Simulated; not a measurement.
# How much do the gradients of CdS with arsenic replacing S depend on the method?

Cell: a supercell of CdS (zinc blende type, F-43m) built from a COD entry, with the ions relaxed around the defect (PBE).

```cif
data_Cd27AsS26
_symmetry_space_group_name_H-M 'F-43m'
_symmetry_Int_Tables_number 216
_cell_length_a 17.4990
_cell_length_b 17.4990
_cell_length_c 17.4990
_cell_angle_alpha 90.000
_cell_angle_beta 90.000
_cell_angle_gamma 90.000
loop_
_atom_site_label
_atom_site_type_symbol
_atom_site_symmetry_multiplicity
_atom_site_Wyckoff_symbol
_atom_site_fract_x
_atom_site_fract_y
_atom_site_fract_z
Cd1 Cd 16 e 0.4169 0.0831 0.4169
Cd3 Cd 24 g 0.7500 0.0834 0.7500
Cd5 Cd 48 h 0.7491 0.9165 0.5835
Cd14 Cd 4 d 0.7500 0.7500 0.7500
Cd18 Cd 16 e 0.0834 0.5834 0.9166
As As 4 a 0.5000 0.0000 0.5000
S29 S 48 h 0.6680 0.0003 0.6680
S32 S 16 e 0.8334 0.8334 0.6666
S36 S 16 e 0.1667 0.6667 0.8333
S42 S 24 f 0.0000 0.6669 0.0000
```

One atom of each set is listed; the run and its k-mesh use a cell of 54 atoms with edges of 12.37, 12.37, 12.37 Å.

First run. All values are calculated (DFT, PBE, plane waves and PAW, scalar-relativistic, 420 eV cutoff, Γ-centred 2×2×2 k-points, Fermi–Dirac smearing 0.01 eV, cell charge -1), not measured.

| site | V_zz (10²¹ V/m²) | η |
| --- | --- | --- |
| Cd1 | -7.56 | 0.00 |
| Cd3 | 1.46 | 0.24 |
| Cd5 | -1.24 | 0.41 |
| Cd18 | -0.10 | 0.00 |
| As | 0.00 | – |
| S29 | -1.85 | 0.07 |
| S32 | 0.26 | 0.00 |
| S36 | 0.45 | 0.00 |
| S42 | -0.25 | 0.46 |

Second run. The same atoms and settings, except that the functional is r2SCAN and the cutoff is 500 eV.

Problem. Given the first result, estimate the second.

Solution. 

```
site   V_zz     η  change of V_zz
 Cd1  -8.52  0.00           -0.96
 Cd3   1.55  0.23           +0.09
 Cd5  -1.34  0.41           -0.10
Cd18  -0.12  0.00           -0.02
  As   0.00     –            0.00
 S29  -1.80  0.07           +0.05
 S32   0.27  0.00           +0.01
 S36   0.44  0.00           -0.01
 S42  -0.24  0.47           +0.01
```

The largest change of V_zz is on Cd1, from -7.56 to -8.52. In per cent, |V_zz| changes by +6 to +13 on Cd, -3 on S (all sites that start above 0.5). Other sites without a gradient aren't listed.

The defect repeats with the cell of 54 atoms, so it feels its images: sites between two images don't show the values beside a lone defect, and zeros or small values of η there can come from the images' arrangement. The relaxation keeps the site symmetry -43m of the start, so the impurity can't leave its site; a start off the site could end lower. A uniform background compensates the cell's charge. Without spin–orbit coupling (the program notes it for Cd) the gradients can shift by some per cent, and by up to a factor of two as the program warns.
For the first run: With a gap of 0.6 eV on this mesh, small gradients can still move by 0.1 × 10²¹ V/m² or more as the k-mesh gets denser.
For the second run: With a gap of 1.0 eV on this mesh, small gradients can still move by 0.1 × 10²¹ V/m² or more as the k-mesh gets denser.

Run times: of two timed runs behind this (inputs of 54 atoms), the shorter took 2.2 min of wall time and the longer 2.5 min, on 4 threads of Arm Neoverse V2. Launch command: `dft run input.yaml --threads 4 --pin off --max-ram 8192MiB --backend cpu --events-out ev --progress --plain --runs-dir out`. The hosts were shared, so the times are rough. The program was a development build.
